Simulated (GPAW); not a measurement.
Ag:

```xyz
1
Lattice="0.0000 2.0427 2.0427 2.0427 0.0000 2.0427 2.0427 2.0427 0.0000" Properties=species:S:1:pos:R:3 pbc="T T T"
Ag    0.0000    0.0000    0.0000
```

| Item | Value |
| --- | --- |
| Program | GPAW 26.7.0 |
| Task | relaxation of cell and atoms |
| Functional | PBE |
| Potentials or basis | GPAW PAW data sets (gpaw-data 1.2.1) |
| Cutoff | 600 eV |
| Basis | pw |
| k mesh | 11 × 11 × 11 |
| Occupations | fermi-dirac, width 0.05 eV |
| Spin | no spin polarisation |

At the start: pressure 4.3 GPa; volume 17.05 Å³/atom.

Question: Where does the relaxation end?

Answer: Over 4 steps the energy falls by 9.1 meV/atom and the volume is 17.78 Å³/atom (+4.3 %); space group Fm-3m (No. 225, to 0.05 Å).

The path:
| step | energy change (eV) | largest force (eV/Å) | pressure (GPa) | volume (Å³) |
| --- | --- | --- | --- | --- |
| 1 | 0.0000 | 0.0000 | 4.33 | 17.05 |
| 2 | -0.0067 | 0.0000 | 2.17 | 17.39 |
| 3 | -0.0091 | 0.0000 | 0.17 | 17.75 |
| 4 | -0.0091 | 0.0000 | 0.01 | 17.78 |

Final structure:
```yaml
crystal:
  lattice:
    - [0.00000, 2.07168, 2.07168]
    - [2.07168, 0.00000, 2.07168]
    - [2.07168, 2.07168, 0.00000]
  atoms:
    - { symbol: Ag, position: [0.00000, 0.00000, 0.00000] }
```

Caveat: the real-space grid changes only in steps as the cell moves.

The PBE cell relaxation behind this took 41 s of wall time on one thread of Arm Neoverse V2. The host was shared with other jobs.
